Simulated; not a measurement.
**BaMn2P2 (I4/mmm): equation of state**

One table from this session's results is given with a row withheld; the runs are named, their logs left out.

Program: an electronic-structure code. Level of theory: DFT PBE, scalar-relativistic, plane waves, PAW. These are calculated values, not measurements.

Spin polarisation is switched off on purpose; where the compound carries moments, volume, stiffness and gap are then not the real material's.

**The structure to begin with**

It takes space group I4/mmm (No. 139, tetragonal). The conventional cell has a = 3.822 Å, b = 3.822 Å, c = 12.546 Å, α = 90.00°, β = 90.00°, γ = 90.00°. Ba (site symmetry 4/mmm) is surrounded by 8 P at 3.34 Å and 8 Mn at 3.67 Å and 4 Ba at 3.82 Å. Mn (site symmetry -4m2) is surrounded by 4 P at 2.24 Å. Around P (site symmetry 4mm) lie 4 Mn at 2.24 Å.

Structure file:

```
CELL_PARAMETERS angstrom
-1.91091 1.91091 6.27290
1.91091 -1.91091 6.27290
1.91091 1.91091 -6.27290
ATOMIC_POSITIONS crystal
Ba 0.00000 0.00000 0.00000
Mn 0.75000 0.25000 0.50000
Mn 0.25000 0.75000 0.50000
P 0.34352 0.34352 0.00000
P 0.65648 0.65648 0.00000
```

This cell comes from an earlier session at PBE: 18.325 Å³/atom at 0.00 GPa, on a 14×14×14 mesh.

Volume factors to run: 0.980, 1.020, 0.960, 1.040.

The first run:

input.yaml

```yaml
crystal:
  lattice:
    - [-1.8980888948, 1.8980888948, 6.2307956505]
    - [1.8980888948, -1.8980888948, 6.2307956505]
    - [1.8980888948, 1.8980888948, -6.2307956505]
  atoms:
    - { symbol: Ba, position: [0.0, 0.0, 0.0] }
    - { symbol: Mn, position: [0.75, 0.25, 0.5] }
    - { symbol: Mn, position: [0.25, 0.75, 0.5] }
    - { symbol: P, position: [0.3435173232, 0.3435173232, 0.0] }
    - { symbol: P, position: [0.6564826768, 0.6564826768, 0.0] }
basis:
  ecutwfc: 420
  ecutrho_ratio: 4
kpoints:
  mp_grid: { grid: [14, 14, 14] }
hamiltonian:
  xc: pbe
scf:
  occupations: { method: gaussian, width: 0.05 }
output:
  forces: true
  stress: true
  eigenvalues: true
relax:
  f_tol: 0.01
  max_steps: 40
  cell: { stress_tol: 0.1, fix: [volume] }
```

Launch:

```
$ dft run input.yaml --threads 2 --pin off --max-ram 5120MiB --backend cpu --events-out ev --progress --plain --runs-dir out
```

Steps of the session up to this table: Scaling the volume by 0.980; Scaling the volume by 1.020; Scaling the volume by 0.960; At 1.040 of the relaxed volume.

One of the session's tables, all rows but one given; the rest of the session is left out.

It belongs to the step «Energy and pressure against volume». 

```
volume (Å³/atom)  energy (meV/atom)  pressure (GPa)
          17.592               8.32            3.81
          17.958               1.98            1.80
          18.325               0.00            0.00
          18.691                  ?               ?
          19.058               7.28           -3.01
```

**Question.** Estimate the row for volume (Å³/atom) = 18.691.

Worked estimate for «energy (meV/atom)». A straight line through the neighbours (18.325, 0.00) and (19.058, 7.28) gives 0.00 + (7.28 − 0.00) × (18.691 − 18.325) / (19.058 − 18.325) = 3.64; a parabola fitted to 3 rows on both sides gives 1.76.

The run gave: energy (meV/atom): 1.91; pressure (GPa): -1.60. In «energy (meV/atom)» the line misses by +1.73 and the parabola by -0.15.

Timing: 5 of the runs behind this (inputs of 5 atoms) took 1.7 to 1.9 min of wall time each (median 1.9 min), on 2 threads of Arm Neoverse V2. The hosts were shared with other jobs. The program was a development build.
